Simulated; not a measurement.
A plane-wave DFT run (scalar-relativistic PAW potentials unless the input names others): input and command.

```yaml
crystal:
  lattice:
    - [0.0, 3.5039997358, 3.5039997358]
    - [3.5039997358, 0.0, 3.5039997358]
    - [3.5039997358, 3.5039997358, 0.0]
  atoms:
    - { symbol: Rb, position: [0.0, 0.0, 0.0] }
    - { symbol: Ge, position: [0.5, 0.5, 0.5], spin: 1.11 }
basis:
  ecutwfc: 420
kpoints:
  mp_grid: { grid: [10, 10, 10] }
hamiltonian:
  xc: pbesol
scf:
  occupations: { method: gaussian, width: 0.1 }
  max_iter: 80
output:
  forces: true
  eigenvalues: true
  stress: true
magnetization:
  spin_polarized: true
total_charge: 6
```

```bash
dft run input.yaml --threads 2 --pin off --max-ram 5120MiB --backend cpu --events-out ev --progress --plain --runs-dir out
```

Abridged log:
```
Basis set: ecut = 420 eV, 1687 PW (Γ), exchange–correlation on 72×72×72 points (8 copies of the dense FFT grid, shifted against one another)
Bands: 14, of which v1, the nominal top of the filled ones, is band 9 counted from 1 (8 counted from 0)
Symmetry: 48 space group operations
k-points: 47 of 1000
SCF iter   1: F=—  HF=-7521.790222 eV  |F-HF|=—  |Δ(HF+E_count)|=         —  Δρ=2.72e-1 (↑1.64e-1 ↓2.72e-1) dr2=1.15e2  dr2_m=2.39e0  M=0.129 μB ∫|m|=0.134 μB  β_m=0.30  ethr=3.10e-3  ⟨swp⟩=6.6  Hψ=9410  notcnv=0
spin=Collinear: Kerker preconditioning applied to the charge; magnetization (m = ρ↑ − ρ↓) channel mixes plain (no charge-response kernel on spin).
SCF iter   2: F=—  HF=-7490.741141 eV  |F-HF|=—  |Δ(HF+E_count)|=    3.10e1  Δρ=2.02e-1 (↑1.37e-1 ↓2.02e-1) dr2=5.34e1  dr2_m=1.18e0  M=0.433 μB ∫|m|=0.433 μB  β_m=0.30  ethr=3.10e-3  ⟨swp⟩=8.3  Hψ=5470  notcnv=0  defer=15
SCF iter   3: F=—  HF=-7470.778851 eV  |F-HF|=—  |Δ(HF+E_count)|=    2.00e1  Δρ=1.30e-1 (↑6.50e-2 ↓1.30e-1) dr2=4.27e1  dr2_m=1.77e0  M=2.068 μB ∫|m|=2.068 μB  β_m=0.30  ethr=3.10e-3  ⟨swp⟩=4.1  Hψ=4102  notcnv=0  defer=99
SCF iter   4: F=—  HF=-7461.237733 eV  |F-HF|=—  |Δ(HF+E_count)|=    9.54e0  Δρ=8.93e-2 (↑5.25e-2 ↓8.93e-2) dr2=2.26e1  dr2_m=1.82e0  M=2.999 μB ∫|m|=3.004 μB  β_m=0.30  ethr=3.10e-3  ⟨swp⟩=8.1  Hψ=5144  notcnv=0  defer=41
SCF iter   5: F=—  HF=-7458.864742 eV  |F-HF|=—  |Δ(HF+E_count)|=    2.37e0  Δρ=2.73e-2 (↑1.36e-2 ↓2.73e-2) dr2=1.99e0  dr2_m=1.60e-1  M=1.000 μB ∫|m|=1.072 μB  β_m=0.30  ethr=3.10e-3  ⟨swp⟩=6.5  Hψ=4258  notcnv=0  defer=24
SCF iter   6: F=—  HF=-7458.684998 eV  |F-HF|=—  |Δ(HF+E_count)|=   1.80e-1  Δρ=1.74e-2 (↑1.74e-2 ↓1.49e-2) dr2=1.54e0  dr2_m=7.67e-2  M=1.000 μB ∫|m|=1.090 μB  β_m=0.30  ethr=3.10e-3  ⟨swp⟩=3.1  Hψ=3105  notcnv=0  defer=56
SCF iter   7: F=—  HF=-7458.340841 eV  |F-HF|=—  |Δ(HF+E_count)|=   3.44e-1  Δρ=9.68e-3 (↑9.68e-3 ↓8.15e-3) dr2=3.19e-1  dr2_m=3.16e-2  M=1.000 μB ∫|m|=1.345 μB  β_m=0.30  ethr=3.10e-3  ⟨swp⟩=3.1  Hψ=2362  notcnv=0  defer=58
SCF iter   8: F=—  HF=-7458.344438 eV  |F-HF|=—  |Δ(HF+E_count)|=   3.60e-3  Δρ=2.06e-2 (↑3.48e-3 ↓2.06e-2) dr2=7.92e-1  dr2_m=9.72e-2  M=1.182 μB ∫|m|=2.009 μB  β_m=0.30  ethr=1.87e-3  ⟨swp⟩=3.6  Hψ=2245  notcnv=0  defer=61
   ...
SCF iter  26: F=—  HF=-7458.763744 eV  |F-HF|=—  |Δ(HF+E_count)|=   1.11e-4  Δρ=8.40e-4 (↑1.64e-5 ↓8.40e-4) dr2=1.47e-3  dr2_m=1.34e-4  M=1.000 μB ∫|m|=1.921 μB  β_m=0.92  ethr=1.83e-8  ⟨swp⟩=2.0  Hψ=1889  notcnv=0  defer=55
SCF iter  27: F=—  HF=-7458.763680 eV  |F-HF|=—  |Δ(HF+E_count)|=   6.46e-5  Δρ=5.80e-4 (↑1.51e-5 ↓5.80e-4) dr2=7.09e-4  dr2_m=6.29e-5  M=1.000 μB ∫|m|=1.914 μB  β_m=0.85  ethr=1.83e-8  ⟨swp⟩=2.0  Hψ=1894  notcnv=0  defer=55
SCF iter  28: F=—  HF=-7458.763649 eV  |F-HF|=—  |Δ(HF+E_count)|=   3.06e-5  Δρ=4.10e-4 (↑1.09e-5 ↓4.10e-4) dr2=3.55e-4  dr2_m=3.14e-5  M=1.000 μB ∫|m|=1.909 μB  β_m=0.92  ethr=1.83e-8  ⟨swp⟩=2.1  Hψ=1817  notcnv=0  defer=55
SCF iter  29: F=—  HF=-7458.763635 eV  |F-HF|=—  |Δ(HF+E_count)|=   1.40e-5  Δρ=3.02e-4 (↑8.43e-6 ↓3.02e-4) dr2=1.93e-4  dr2_m=1.70e-5  M=1.000 μB ∫|m|=1.906 μB  β_m=0.96  ethr=1.83e-8  ⟨swp⟩=1.1  Hψ=1268  notcnv=0  defer=55
SCF iter  30: F=—  HF=-7458.763632 eV  |F-HF|=—  |Δ(HF+E_count)|=   3.55e-6  Δρ=2.68e-4 (↑6.78e-6 ↓2.68e-4) dr2=1.52e-4  dr2_m=1.35e-5  M=1.000 μB ∫|m|=1.905 μB  β_m=0.98  ethr=1.83e-8  ⟨swp⟩=1.1  Hψ=1267  notcnv=0  defer=55
SCF iter  31: F=—  HF=-7458.763627 eV  |F-HF|=—  |Δ(HF+E_count)|=   4.64e-6  Δρ=2.16e-4 (↑6.04e-6 ↓2.16e-4) dr2=9.86e-5  dr2_m=8.73e-6  M=1.000 μB ∫|m|=1.903 μB  β_m=0.70  ethr=1.83e-8  ⟨swp⟩=1.1  Hψ=1269  notcnv=0  defer=55
SCF iter  32: F=—  HF=-7458.763618 eV  |F-HF|=—  |Δ(HF+E_count)|=   8.64e-6  Δρ=3.37e-5 (↑7.54e-6 ↓3.37e-5) dr2=1.20e-6  dr2_m=3.10e-7  M=1.000 μB ∫|m|=1.898 μB  β_m=1.00  ethr=1.83e-8  ⟨swp⟩=2.1  Hψ=1604  notcnv=0  defer=55
SCF iter  33: F=-7458.763618 eV  HF=-7458.763618 eV  |F-HF|=6.56e-9  |Δ(HF+E_count)|=   1.11e-7  Δρ=1.53e-6 (↑3.74e-7 ↓1.53e-6) dr2=6.65e-9  dr2_m=4.22e-10  M=1.000 μB ∫|m|=1.897 μB  ethr=5.88e-10  ⟨swp⟩=9.0  Hψ=9611  notcnv=0
SCF 1 converged in 33 iterations: F = -7458.763618 eV  dr2 = 6.65e-9
SCF converged after 33 iterations
Magnetization: 1.0000 μB (9.0000 up, 8.0000 down)
Absolute magnetization: 1.8428 μB (∫|ρ↑−ρ↓|, with the PAW one-centre terms)
Spin contamination: 0.3036 ħ² per cell (⟨S²⟩ above its minimum at these occupations)
Per-site moments (μB) at R_I (Å): [(1.39318534, 1.44539989), (-0.39463426, 1.44539989)]
Free energy (F): -7458.763618 eV
Harris-Foulkes:  -7458.763618 eV  (|F-HF|=6.56e-9)
Internal energy: -7458.707994 eV  (E = F + TS)
E sigma→0 (E₀):  -7458.735806 eV
Entropy (-TS):   -0.055624 eV (-27.812 meV/atom)
Fermi energy:    -8.008006 eV
--- Forces (eV/Å), atoms counted from 1 ---
  atom   1  Rb     0.00000000     0.00000000     0.00000000
  atom   2  Ge     0.00000000     0.00000000     0.00000000
--- Stress (GPa, compression-positive) ---
        5.150194       0.000000       0.000000
        0.000000       5.150194       0.000000
        0.000000       0.000000       5.150194
  P = ⅓ Tr σ = 5.1502 GPa (51.502 kbar)
```

**Question.** What should be changed?

**Answer.** The fault is a net charge on a solid that should be neutral, 6 electrons a cell too few, offset by a uniform background, so that energy and pressure hang on that convention (total_charge: not typed → 6, the first being the value of the sound run). Setting it back cures it. The run converged all the same, with a total energy on another zero, pressure 5.15 GPa (with the neutralising background of the charged cell), largest force 0.000 eV/Å, no gap on the mesh, so convergence alone doesn't show that an input is right. A reference run on usual settings, whose relaxation ended at this geometry, converged, and the end of its own relaxation has pressure -0.01 GPa, largest force 0.000 eV/Å, no gap on the mesh.

Time: 10 s on 2 threads of Arm Neoverse V2, on a shared host, peak memory 0.41 GiB.